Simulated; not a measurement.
Sr2Bi:

```
Bi Sr
1.0
    -2.50500    2.50500    8.84000
     2.50500   -2.50500    8.84000
     2.50500    2.50500   -8.84000
Bi Sr
2 4
Direct
  0.86200 0.86200 0.00000
  0.13800 0.13800 0.00000
  0.67100 0.67100 0.00000
  0.32900 0.32900 0.00000
  0.00000 0.50000 0.50000
  0.50000 0.00000 0.50000
```

| Quantity | Value |
| --- | --- |
| Program | unnamed code |
| Task | single point |
| Functional | PBE |
| Potentials or basis | built-in PAW |
| Cutoff | 420 eV (not typed: the program's choice for these potentials) |
| k mesh | 8 × 8 × 8 |
| Occupations | fermi-dirac, width 0.05 eV |
| Spin | no spin polarisation |

On this cell: pressure 2.2 GPa; largest force 0.381 eV/Å; band gap on the k mesh none (metal or under the smearing width).

The same run follows on a disturbed copy (atoms moved at random, drawn with an rms of 0.05 Å):

```
CELL_PARAMETERS angstrom
-2.50500 2.50500 8.84000
2.50500 -2.50500 8.84000
2.50500 2.50500 -8.84000
ATOMIC_POSITIONS crystal
Bi 0.86083 0.86816 0.99966
Bi 0.12666 0.13097 0.98463
Sr 0.66489 0.66993 0.99775
Sr 0.32958 0.33286 0.00139
Sr 0.99229 0.49679 0.48982
Sr 0.51138 0.99987 0.51243
```

Problem. What does the disturbed cell give?

Solution. The energy (extrapolated to zero smearing) moves by +9.7 meV/atom; pressure 2.4 GPa; largest force 0.575 eV/Å; band gap on the k mesh none (metal or under the smearing width).

Forces on the atoms (eV/Å):
```
Bi  -0.049  0.087 -0.221
Bi   0.069  0.142  0.096
Sr  -0.040 -0.055  0.571
Sr   0.003 -0.050 -0.519
Sr   0.049  0.244  0.037
Sr  -0.033 -0.368  0.036
```

Stress tensor (GPa, compression positive):
```
2.24 0.01 0.08
0.01 2.25 0.04
0.08 0.04 2.67
```

Caveats: spin-orbit coupling is left out, which moves the levels of the heavy elements.

Timing: of two timed runs behind this (PBE single point; inputs of 6 atoms), the shorter took 12 s of wall time and the longer 86 s, on 2 threads of Arm Neoverse V2. Launch command: `dft run input.yaml --threads 2 --pin off --max-ram 5120MiB --backend cpu --events-out ev --progress --plain --runs-dir out`. The hosts were shared with other jobs. The program was a development build.
